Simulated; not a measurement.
The system is LuSb.

```xyz
2
Lattice="0.0000 3.0393 3.0393 3.0393 0.0000 3.0393 3.0393 3.0393 0.0000" Properties=species:S:1:pos:R:3 pbc="T T T"
Lu    0.0000    0.0000    0.0000
Sb    3.0393    3.0393    3.0393
```

The cell is a database's computed one.

Base run:

```yaml
Program: an electronic-structure code
Functional: r2SCAN
Potentials_or_basis: built-in PAW
Cutoff: 500 eV
Density_cutoff: 2000 eV
k_mesh: 8 × 8 × 8
Occupations: fermi-dirac, width 0.05 eV
Spin: no spin polarisation
```

Its results: band gap on the k mesh none (metal or under the smearing width); pressure -0.1 GPa.

Question: The run is repeated on the same cell with these changes: functional from r2SCAN to LDA; cutoff from 500 eV to 420 eV; density cutoff from 2000 eV to 1680 eV. What comes out?

Answer: Band gap on the k mesh none (metal or under the smearing width); pressure -4.7 GPa.

Caveats: the PAW data sets come from PBE, with cores solved anew for the run's functional, which leaves a small shift of forces and pressure.

Not every run made on this cell is shown here.

Wall time of the runs with 2 atoms in the input: LDA band structure, 3.3 s; r2SCAN band structure, 6.2 s. They ran on 2 threads of Intel Xeon Platinum 8488C (Sapphire Rapids). The times give a sense of scale, and aren't a controlled comparison. The hosts were shared, so the times are rough. The program was a development build.
